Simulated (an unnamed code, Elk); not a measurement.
## LiHg: computed DOS

```yaml
crystal:
  lattice:
    - [3.28700, 0.00000, 0.00000]
    - [0.00000, 3.28700, 0.00000]
    - [0.00000, 0.00000, 3.28700]
  atoms:
    - { symbol: Li, position: [0.00000, 0.00000, 0.00000] }
    - { symbol: Hg, position: [0.50000, 0.50000, 0.50000] }
```

The cell is COD entry 9008816, as deposited and not checked against the literature; nothing was relaxed.

No spin–orbit coupling, which matters for the heavy atoms here.

Computed with DFT, PBE, all-electron APW+lo, Dirac cores, scalar-relativistic bands in Elk 11.2.3 with local patches.

The runs use a Γ-centred 10×10×10 k mesh, Fermi–Dirac smearing of 0.0816 eV, R·Kmax = 8 on the mean sphere radius, lmax = 10, no spin polarisation; the unnamed code's LAPW agrees with Elk's plain run of this crystal in finding no gap (where the two part, Elk's levels and gaps are left out).

States per eV and cell, averaged over 0.4 eV, from -8.2 to 5.9 eV, with energies (bin centres) from the Fermi level; empty bins are left out. The partial columns, the largest 5 alone, are parts inside the muffin-tin spheres by angular momentum, or the part between the spheres (interstitial), summed over atoms of an element.

```csv
E (eV),total,Hg d,interstitial,Hg p,Hg s,Li p
-8.1,1.20,0.94,0.16,0.00,0.09,0.00
-7.7,6.40,5.46,0.64,0.02,0.24,0.02
-7.4,8.60,7.68,0.65,0.04,0.18,0.02
-7.0,7.16,6.67,0.35,0.02,0.09,0.01
-6.6,2.93,2.65,0.15,0.02,0.10,0.00
-6.2,0.73,0.48,0.11,0.02,0.12,0.00
-5.8,0.34,0.07,0.11,0.02,0.13,0.00
-5.4,0.40,0.08,0.13,0.02,0.15,0.01
-5.0,0.50,0.10,0.15,0.03,0.20,0.01
-4.7,0.57,0.11,0.17,0.03,0.24,0.01
-4.3,0.50,0.08,0.16,0.03,0.22,0.01
-3.9,0.41,0.05,0.13,0.03,0.18,0.01
-3.5,0.34,0.03,0.11,0.03,0.16,0.01
-3.1,0.29,0.02,0.09,0.03,0.14,0.01
-2.7,0.23,0.02,0.07,0.02,0.11,0.00
-2.3,0.22,0.01,0.08,0.03,0.09,0.00
-2.0,0.28,0.01,0.12,0.06,0.07,0.00
-1.6,0.37,0.01,0.18,0.10,0.05,0.01
-1.2,0.54,0.02,0.28,0.16,0.04,0.02
-0.8,0.68,0.03,0.36,0.21,0.04,0.03
-0.4,0.67,0.03,0.35,0.21,0.03,0.03
0.0,0.62,0.04,0.32,0.19,0.03,0.03
0.4,0.60,0.04,0.30,0.18,0.03,0.03
0.7,0.60,0.04,0.30,0.18,0.04,0.03
1.1,0.57,0.04,0.28,0.17,0.04,0.03
1.5,0.52,0.03,0.25,0.16,0.04,0.03
1.9,0.48,0.03,0.23,0.14,0.05,0.02
2.3,0.55,0.03,0.25,0.16,0.06,0.02
2.7,0.60,0.04,0.27,0.17,0.07,0.03
3.1,0.52,0.04,0.24,0.14,0.06,0.03
3.4,0.58,0.04,0.26,0.15,0.07,0.03
3.8,0.56,0.04,0.26,0.14,0.08,0.03
4.2,0.57,0.04,0.26,0.14,0.07,0.04
4.6,0.65,0.04,0.30,0.16,0.07,0.05
5.0,0.72,0.05,0.34,0.17,0.07,0.06
5.4,1.04,0.11,0.54,0.18,0.06,0.09
5.8,1.20,0.14,0.65,0.17,0.05,0.11
```

Which of the resolved shells contributes most within 0.3 eV of the Fermi level?

Hg p, with 31 % of all states there; Hg d follows with 6 %.

Where is the centre of the filled Hg d states between -15 eV and the top of the filled states?

-7.16 eV from the Fermi level.

Wall-clock times with 2 atoms in the input: unnamed code, 14 s on one thread of AMD EPYC 9R14 (Zen 4). The times give a sense of scale. The hosts were shared, and the unnamed code was a development build.
